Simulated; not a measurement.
# W3N4: energy along a strain

W3N4, Pm-3m, a = 4.180 Å. The structure is a COD entry; whether it is the stable form wasn't checked. The program: PBEsol, PAW, 420 eV, Γ-centred 10×10×10 mesh on 7 atoms, Gaussian smearing 0.15 eV; no spin polarisation. Cell vectors (Å): 4.180 0.000 0.000; 0.000 4.180 0.000; 0.000 0.000 4.180. The cell is strained by x per cent times the pattern (0 0 1 0 0 0) in the order xx yy zz yz xz xy (engineering shears), with fractional coordinates held. y is the free energy over the start, V0 = 10.433 Å³/atom.

| x (%) | y (meV/atom) |
| --- | --- |
| -2.00 | 10.97 |
| -1.50 | 5.97 |
| -1.00 | 2.55 |
| -0.50 | 0.59 |
| 0.00 | 0.00 |
| 0.50 | 0.69 |
| 1.00 | 2.54 |
| 1.50 | 5.51 |
| 1.75 | ? |
| 2.00 | 9.51 |

**Question.** Fit y = c1 x + c2 x² + c3 x³ to the other rows, get the stiffness along the pattern, and predict the missing energy.

**Answer.** Least squares on the rows shown. y = 0.1194 x + 2.557 x² − 0.1211 x³. The clamped-ion stiffness p·C·p = 2 × 25.57 eV × 160.2 / 10.433 Å³ = 785 GPa, which is C33 in these axes (C11 of the cubic crystal); c1 is there for the stress left in the start, which by itself gives a slope of 0.12 meV/atom per %. At x = 1.75 the fit asked for gives 7.39 meV/atom. The run gave 7.39 meV/atom, the same to the digits shown.

Spin–orbit coupling is left out, which can shift energies with elements as heavy as these.

Cost: 10 runs of about 3.1 core-minutes in all, on Intel Xeon Processor @ 2.70GHz (shared hosts).

The 785 GPa stiffness marks a lattice that strongly resists stretching along a cube axis. The likely structure is rock salt with ordered metal vacancies, in which W–N–W chains run along these axes, so the strain acts directly on bonds of mixed W 5d–N 2p character. At the larger strains compression costs more than extension, as expected when short-range repulsion rises faster than bonding weakens. At ±0.50 % the order is reversed, because the small residual slope outweighs the cubic term there; its sign puts the energy minimum at a slightly shorter axis.

Holding the fractional coordinates probably costs nothing here. With this composition and 7 atoms in Pm-3m, every atom must sit on an inversion centre, and a homogeneous strain preserves those centres. No internal displacement is therefore driven by the strain, and the clamped-ion constant equals the relaxed one unless the structure has a symmetry-breaking instability. A large C11 alone establishes neither hardness nor mechanical stability, which also depend on C12 and the shear constant C44.
